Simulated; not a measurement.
# HgSe (F-43m): notebook, part 2 of 2

Earlier steps stand in the parts before.

## 3. Relaxation of cell and atoms, revPBE+D3(BJ)

input.yaml reads:

```yaml
crystal:
  lattice:
    - [0.0, 3.039, 3.039]
    - [3.039, 0.0, 3.039]
    - [3.039, 3.039, 0.0]
  atoms:
    - { symbol: Hg, position: [0.0, 0.0, 0.0] }
    - { symbol: Se, position: [0.75, 0.75, 0.75] }
hamiltonian:
  xc: revpbe
  pseudopotentials: { kind: paw }
  dispersion: d3bj
kpoints:
  mp_grid: { grid: [8, 8, 8] }
scf:
  occupations: { method: fermi_dirac, width: 0.05 }
output:
  forces: true
  stress: true
  write_density: true
  write_potential: true
  elf: true
  volumetric_format: npy
relax:
  f_tol: 0.01
  max_steps: 40
  cell: { stress_tol: 0.05 }
```

Potentials or basis: built-in PAW.

Started as:

```
dft run input.yaml --threads 2 --pin off --max-ram 5120MiB --backend cpu --events-out ev --progress --plain --runs-dir out
```

The log of the run:

```text
Warning: RAYON_NUM_THREADS=2 ignored (pool sized by the plan → 2); use --threads N
Engine: dft, aarch64-unknown-linux-gnu
Pseudopotentials: kind: paw
Pseudopotential: Hg, paw, valence charge 20, recommended cutoff 420 eV (normal), Hg.paw
Pseudopotential: Se, paw, valence charge 16, recommended cutoff 420 eV (normal), Se.paw
Functional definition: revPBE
  parameter kappa = 1.245
  parameter beta = 0.06672455060314922
  exchange = pbe_x(kappa = kappa, mu = beta*pi^2/3)
  correlation = pbe_c(beta = beta)
Crystal: 2 atoms, lattice volume = 56.133 Å³
Basis set: ecut = 420 eV, 1067 PW (Γ), exchange–correlation on 60×60×60 points (8 copies of the dense FFT grid, shifted against one another)
Bands: 22, of which v1, the nominal top of the filled ones, is band 18 counted from 1 (17 counted from 0)
Symmetry: 24 space group operations
Space group: F-43m (ITA 216), of the structure as read, at distance tolerance 3.8e-5 Å
k-points: 29 of 512 (time reversal used)
Non-local potential: Hg, projectors of the file, l = 0: 3, l = 1: 2, l = 2: 2, l = 3: 1
Non-local potential: Se, projectors of the file, l = 0: 2, l = 1: 2, l = 2: 3, l = 3: 1
PAW form: soft (Blöchl's): semilocal exchange-correlation on the pseudo side does not see the compensation charge
PAW frozen core: Hg, regenerated for the run's functional, and the local potential with it (the file was generated under x = pbe(κ = 0.804, μ = 0.2195149727645171), c = pbe(β = 0.06672455060314922))
PAW frozen core: Se, regenerated for the run's functional, and the local potential with it (the file was generated under x = pbe(κ = 0.804, μ = 0.2195149727645171), c = pbe(β = 0.06672455060314922))
[... 75 lines left out ...]
  E_smearing   = -0.000634  (= −TS)
  E_closure    = 0.000000  (closes the sum)
  Σ components = -19298.871523   (vs F -19298.871523, Δ=0.00e0)
--- Forces (eV/Å), atoms counted from 1 ---
  atom   1  Hg    -0.00000000     0.00000000     0.00000000
  atom   2  Se     0.00000000    -0.00000000    -0.00000000
  max |Σ_I F_I| component: 2.31e-17 eV/Å
--- Stress (GPa, compression-positive) ---
       -0.038358      -0.000000      -0.000000
       -0.000000      -0.038358       0.000000
       -0.000000      -0.000000      -0.038358
  P = ⅓ Tr σ = -0.0384 GPa (-0.384 kbar)
--- Band table (eV; the first three rows and the last of 29) ---
  k-point 0: bands = ["-105.9061", "-54.4018", "-54.4018", "-54.4018", "-38.9588", "-38.9588", "-38.9588", "-38.9559", "-38.9559", "-4.7957", "1.4263", "1.4263", "1.4263", "2.1110", "2.1110", "7.5195", "8.3982", "8.3982", "8.3982", "13.9857", "13.9857", "13.9857"]
  k-point 1: bands = ["-105.9061", "-54.4019", "-54.4018", "-54.4018", "-38.9588", "-38.9588", "-38.9588", "-38.9559", "-38.9559", "-4.7345", "1.4546", "1.4546", "1.4585", "2.1092", "2.1092", "6.6116", "8.2512", "8.2512", "9.0359", "13.6789", "14.1911", "14.1911"]
  k-point 2: bands = ["-105.9061", "-54.4020", "-54.4019", "-54.4019", "-38.9589", "-38.9588", "-38.9588", "-38.9559", "-38.9559", "-4.5825", "1.5175", "1.5175", "1.6055", "2.1145", "2.1145", "5.2580", "7.9214", "7.9214", "9.5180", "13.8753", "14.5632", "14.5632"]
  k-point 28: bands = ["-105.9061", "-54.4021", "-54.4021", "-54.4020", "-38.9590", "-38.9589", "-38.9588", "-38.9559", "-38.9559", "-4.2103", "1.7078", "1.7936", "2.0514", "2.0624", "2.6756", "3.3210", "5.8698", "6.1365", "11.9369", "13.6793", "14.5543", "16.0652"]
--- Relaxed structure (3 steps of the walk, 3 accepted, 1 SCFs on fresh bases) ---
  F+E_penalty+E_count = -19298.87152295 eV   max|allowed force component| = 2.660e-17 eV/Å   (the final SCF, on the basis selected at the relaxed cell)
  cell:  # Å, volume = 58.1770 Å³
    - [5.0953720328955906e-33, 3.075439802422582, 3.075439802422582]
    - [3.075439802422582, -3.9743901856585595e-33, 3.075439802422582]
    - [3.075439802422582, 3.075439802422582, 2.0381488131582357e-33]
  atoms:
    - { symbol: Hg, position: [1.4364729211180435e-33, -2.0279617709901792e-33, -1.3097253104311573e-33] }
    - { symbol: Se, position: [0.75, 0.75, 0.75] }
```

rho_z.tsv:

```text
# z_ang	rho[e/angstrom^3]
# format = dft-planar-average/11
# lattice	0.000000000	3.075439802	3.075439802
# lattice	3.075439802	-0.000000000	3.075439802
# lattice	3.075439802	3.075439802	0.000000000
# sites	2
# site	80	-0.000000000	0.000000000	-0.000000000
# site	34	4.613159704	4.613159704	4.613159704
0.000000	1.222207e0
0.144978	1.148957e0
0.289955	1.002597e0
0.434933	8.118149e-1
0.579910	6.089017e-1
0.724888	4.231722e-1
[... 22 lines left out ...]
4.059373	1.138353e0
4.204351	1.211782e0
```

v_z.tsv:

```text
# z_ang	v_es[eV]	v_tot[eV]
# format = dft-planar-average/11
# xc	revpbe
# density_cutoff_ev	1680
# datasets	Hg=:simpson_from_first_knot:soft:shift=291664	Se=:simpson_from_first_knot:soft:shift=399694
# lattice	0.000000000	3.075439802	3.075439802
# lattice	3.075439802	-0.000000000	3.075439802
# lattice	3.075439802	3.075439802	0.000000000
# sites	2
# site	80	-0.000000000	0.000000000	-0.000000000
# site	34	4.613159704	4.613159704	4.613159704
0.000000	1.445514e0	-1.008387e1
0.144978	2.267346e0	-8.840918e0
0.289955	3.083074e0	-7.487424e0
0.434933	4.013795e0	-5.906942e0
0.579910	5.148356e0	-4.033271e0
0.724888	6.486756e0	-1.900206e0
[... 22 lines left out ...]
4.059373	2.998861e-1	-1.163393e1
4.204351	7.028414e-1	-1.110263e1
```

Wall time 5.8 s (2 threads of Arm Neoverse V2, shared host); peak memory 0.36 GiB.

Results:

| Quantity | Value |
| --- | --- |
| Free energy | -19298.8715 eV |
| Relaxed volume | 29.09 Å³/atom |
| Relaxed cell | a = 4.349 Å, b = 4.349 Å, c = 4.349 Å, α = 60.00°, β = 60.00°, γ = 60.00° |
| Space group after relaxing (to 0.05 Å) | F-43m (No. 216) |
| Energy gained by relaxing | 5.6 meV/atom |
| Ionic steps | 4 |
| Pressure after relaxing | 0.0 GPa |
| Band gap on the k mesh | none (metal or under the smearing width) |

Step by step:
| step | energy change (eV) | largest force (eV/Å) | volume (Å³) |
| --- | --- | --- | --- |
| 1 | 0.0000 | 0.0000 | 56.13 |
| 2 | -0.0100 | 0.0000 | 58.72 |
| 3 | -0.0109 | 0.0000 | 58.18 |
| 4 | -0.0113 | 0.0000 | 58.18 |

Final structure:
```
Hg Se
1.0
     0.00000    3.07544    3.07544
     3.07544    0.00000    3.07544
     3.07544    3.07544    0.00000
Hg Se
1 1
Direct
  0.00000 0.00000 0.00000
  0.75000 0.75000 0.75000
```

Caveat: the plane-wave basis is chosen anew once the cell has moved, so the energies of steps on either side of that aren't comparable; pairwise dispersion overbinds metals, which lowers pressure and volume; the PAW data sets come from PBE, with cores solved anew for the run's functional, which leaves a small shift of forces and pressure. Spin-orbit coupling is left out, which matters for the levels of Hg.

## 4. Relaxation of cell and atoms, BLYP+D4

Edit input.yaml of step 3 so:

```diff
@@ -9,5 +9,5 @@
 hamiltonian:
-  xc: revpbe
+  xc: blyp
   pseudopotentials: { kind: paw }
-  dispersion: d3bj
+  dispersion: d4
 kpoints:
@@ -19,6 +19,2 @@
   stress: true
-  write_density: true
-  write_potential: true
-  elf: true
-  volumetric_format: npy
 relax:
```

Potentials or basis: built-in PAW.

Started as:

```
dft run input.yaml --threads 2 --pin off --max-ram 5120MiB --backend cpu --events-out ev --progress --plain --runs-dir out
```

The log of the run:

```text
Warning: RAYON_NUM_THREADS=2 ignored (pool sized by the plan → 2); use --threads N
Engine: dft, aarch64-unknown-linux-gnu
Pseudopotentials: kind: paw
Pseudopotential: Hg, paw, valence charge 20, recommended cutoff 420 eV (normal), Hg.paw
Pseudopotential: Se, paw, valence charge 16, recommended cutoff 420 eV (normal), Se.paw
Functional definition: BLYP
  parameter beta = 0.0042
  parameter a = 0.04918
  parameter b = 0.132
  parameter c = 0.2533
  parameter d = 0.349
  exchange = b88_x(beta = beta)
  correlation = lyp_c(a = a, b = b, c = c, d = d)
Crystal: 2 atoms, lattice volume = 56.133 Å³
Basis set: ecut = 420 eV, 1067 PW (Γ), exchange–correlation on 60×60×60 points (8 copies of the dense FFT grid, shifted against one another)
Bands: 22, of which v1, the nominal top of the filled ones, is band 18 counted from 1 (17 counted from 0)
Symmetry: 24 space group operations
Space group: F-43m (ITA 216), of the structure as read, at distance tolerance 3.8e-5 Å
k-points: 29 of 512 (time reversal used)
Non-local potential: Hg, projectors of the file, l = 0: 3, l = 1: 2, l = 2: 2, l = 3: 1
Non-local potential: Se, projectors of the file, l = 0: 2, l = 1: 2, l = 2: 3, l = 3: 1
PAW form: soft (Blöchl's): semilocal exchange-correlation on the pseudo side does not see the compensation charge
PAW frozen core: Hg, regenerated for the run's functional, and the local potential with it (the file was generated under x = pbe(κ = 0.804, μ = 0.2195149727645171), c = pbe(β = 0.06672455060314922))
PAW frozen core: Se, regenerated for the run's functional, and the local potential with it (the file was generated under x = pbe(κ = 0.804, μ = 0.2195149727645171), c = pbe(β = 0.06672455060314922))
PAW one-centre angular grid: Hg, 590 points (default); XC on 64 Gauss nodes
PAW one-centre angular grid: Se, 590 points (default); XC on 64 Gauss nodes
Initial density: superposition of atomic densities (neutral atoms: chi_scale 0, normalization atom), corrected by the library's trained network
Initial wavefunctions: pseudopotential atomic-orbital guess
Functional: x = b88, c = lyp
SCF iter   1: F=—  HF=-19322.596453 eV  |F-HF|=—  |Δ(HF+E_count)|=         —  Δρ=4.53e-3  dr2=7.63e-3  ethr=1.77e-3  ⟨swp⟩=6.0  Hψ=2775  notcnv=0
preconditioner: auto → none  [insulator: Δε(μ)=0.591 eV  Ē_g=11.356 eV  σ=0.050 eV  W_gap=0.75  n_scr=14 (ndim 8)  ℏωp=21.0 eV  f_vac=0.193  D(μ)=0.06/eV (n_scr^D=0)  ε∞_Penn≈4.4]
SCF iter   2: F=—  HF=-19322.595737 eV  |F-HF|=—  |Δ(HF+E_count)|=   7.16e-4  Δρ=1.61e-3  dr2=9.68e-4  ethr=2.12e-5  ⟨swp⟩=2.0  Hψ=1246  notcnv=0
[... 43 lines left out ...]
SCF iter   3: F=—  HF=-19322.647265 eV  |F-HF|=—  |Δ(HF+E_count)|=   2.71e-3  Δρ=3.60e-5  dr2=5.97e-8  ethr=5.30e-9  ⟨swp⟩=3.2  Hψ=1216  notcnv=0
SCF iter   4: F=—  HF=-19322.647292 eV  |F-HF|=—  |Δ(HF+E_count)|=   2.71e-5  Δρ=7.07e-6  dr2=8.26e-9  ethr=1.66e-10  ⟨swp⟩=2.1  Hψ=1075  notcnv=0
SCF iter   5: F=—  HF=-19322.647293 eV  |F-HF|=—  |Δ(HF+E_count)|=   9.62e-7  Δρ=6.86e-7  dr2=1.90e-10  ethr=2.29e-11  ⟨swp⟩=2.0  Hψ=1046  notcnv=0
SCF iter   6: F=—  HF=-19322.647293 eV  |F-HF|=—  |Δ(HF+E_count)|=   4.89e-9  Δρ=3.45e-7  dr2=6.96e-11  ethr=1.00e-12  ⟨swp⟩=6.4  Hψ=3024  notcnv=0
SCF iter   7: F=-19322.647293 eV  HF=-19322.647293 eV  |F-HF|=1.71e-10  |Δ(HF+E_count)|=  6.73e-10  Δρ=1.07e-7  dr2=2.87e-12  ethr=1.00e-12  ⟨swp⟩=4.1  Hψ=3033  notcnv=0
SCF 5 converged in 7 iterations: F = -19322.647293 eV  dr2 = 2.87e-12
relax step   5: F+E_penalty+E_count = -19322.64729307 eV  Δ(F+E_penalty+E_count) = -7.843e-4 eV  max|allowed force component| = 6.939e-17 eV/Å  Δτ_max = 0.0000 Å  P = -0.004 GPa  Ω = 60.526 Å³  stress off target by 3.62e-3 GPa  SCF on the basis re-selected at this cell (its energy is not comparable with the rows above)  (7 SCF iters)
basis re-selected at this cell: Δ(F+E_penalty+E_count) = -7.843e-4 eV, ΔP = -0.010 GPa vs the last step (what re-selecting the basis moved, of the pressure what is left beyond the Pulay correction that the steps carried, after the strain that the cell walked since its last selection, with what the two solves' SCF thresholds leave and, on support functions, any second-order correction that the steps lacked; it is no measure of the basis error at this ecutwfc). This SCF's stress stands 3.62e-3 GPa from its target on what of the cell is left free (relax.cell.stress_tol is 5.00e-2 GPa) and its largest allowed force component is 6.94e-17 eV/Å (relax.f_tol is 1.00e-2 eV/Å): within both
SCF converged after 7 iterations
Free energy (F): -19322.647293 eV
Harris-Foulkes:  -19322.647293 eV  (|F-HF|=1.71e-10)
Internal energy: -19322.646622 eV  (E = F + TS)
E sigma→0 (E₀):  -19322.646957 eV
Entropy (-TS):   -0.000671 eV (-0.336 meV/atom)
Fermi energy:    8.113586 eV
--- Per-component energies (eV) ---
  E_band       = -890.278495
  E_kinetic    = 722.169304
  E_local      = -5946.503125  (includes V_loc(G=0)·N_el)
  E_nonlocal   = -528.719503
  E_hartree    = 2717.314618
  E_xc         = -320.167825
  E_vxc        = -353.430586  (∫ρ·V_xc dr)
  E_paw        = -11898.613007  (= ΣΔE_a)
  E_vpaw       = -218.424142  (= ΣTr[D̂ρ^β])
  E_aug_tail   = 0.000282  (compensation charges beyond the density's cutoff)
  E_ewald      = -4067.339237
  E_disp       = -1.199694  (pairwise vdW)
  E_core_change = 0.411565  (= ΣΔE_core)
  E_smearing   = -0.000671  (= −TS)
  E_closure    = -0.000000  (closes the sum)
  Σ components = -19322.647293   (vs F -19322.647293, Δ=0.00e0)
--- Forces (eV/Å), atoms counted from 1 ---
  atom   1  Hg    -0.00000000    -0.00000000     0.00000000
  atom   2  Se     0.00000000    -0.00000000    -0.00000000
  max |Σ_I F_I| component: 7.40e-17 eV/Å
--- Stress (GPa, compression-positive) ---
       -0.003617      -0.000000      -0.000000
       -0.000000      -0.003617       0.000000
       -0.000000      -0.000000      -0.003617
  P = ⅓ Tr σ = -0.0036 GPa (-0.036 kbar)
--- Relaxed structure (4 steps of the walk, 4 accepted, 1 SCFs on fresh bases) ---
  F+E_penalty+E_count = -19322.64729307 eV   max|allowed force component| = 6.939e-17 eV/Å   (the final SCF, on the basis selected at the relaxed cell)
  cell:  # Å, volume = 60.5255 Å³
    - [-4.076297626316481e-34, 3.1162777310324903, 3.1162777310324903]
    - [3.1162777310324903, -7.031613405395915e-33, 3.1162777310324903]
    - [3.1162777310324903, 3.1162777310324903, -3.159130660395266e-33]
  atoms:
    - { symbol: Hg, position: [4.372792568697573e-33, -3.443310090327074e-33, -3.9925497366369147e-33] }
    - { symbol: Se, position: [0.75, 0.75, 0.75] }
```

Wall time 6.8 s (2 threads of Arm Neoverse V2, shared host); peak memory 0.35 GiB.

Results:

```yaml
Free_energy: -19322.6473 eV
Relaxed_volume: 30.26 Å³/atom
Relaxed_cell: a = 4.407 Å, b = 4.407 Å, c = 4.407 Å, α = 60.00°, β = 60.00°, γ = 60.00°
Space_group_after_relaxing_to_0.05_Å: F-43m (No. 216)
Energy_gained_by_relaxing: 25.8 meV/atom
Ionic_steps: 5
Pressure_after_relaxing: 0.0 GPa
```

Step by step:
```
step  energy change (eV)  largest force (eV/Å)  volume (Å³)
   1              0.0000                0.0000        56.13
   2             -0.0468                0.0000        61.85
   3             -0.0508                0.0000        60.73
   4             -0.0509                0.0000        60.53
   5             -0.0517                0.0000        60.53
```

Final structure:
```
Hg Se
1.0
     0.00000    3.11628    3.11628
     3.11628    0.00000    3.11628
     3.11628    3.11628    0.00000
Hg Se
1 1
Direct
  0.00000 0.00000 0.00000
  0.75000 0.75000 0.75000
```

Caveat: the plane-wave basis is chosen anew once the cell has moved, so the energies of steps on either side of that aren't comparable; the PAW data sets come from PBE, with cores solved anew for the run's functional, which leaves a small shift of forces and pressure. The run has no spin-orbit coupling, so splittings on Hg are missing.

## 5. Overview

```csv
level,pressure (GPa),relaxed volume (Å³/atom)
RPBE,0.0,32.09
revPBE+D3(BJ),0.0,29.09
BLYP+D4,0.0,30.26
```

Alike in all rows: task relaxation of cell and atoms; potentials or basis built-in PAW; no spin polarisation; cell relaxed; k mesh 8 × 8 × 8; cutoff (eV) 420; smearing fermi-dirac 0.05 eV.

Caveats: the plane-wave basis is chosen anew once the cell has moved, so the energies of steps on either side of that aren't comparable; the PAW data sets come from PBE, with cores solved anew for the run's functional, which leaves a small shift of forces and pressure; the volume moved by +14 % from the deposited cell, more than functionals usually miss (some runs); pairwise dispersion overbinds metals, which lowers pressure and volume (some runs).

Total energies depend on the potentials used, so only differences within one code and one set of settings carry meaning.
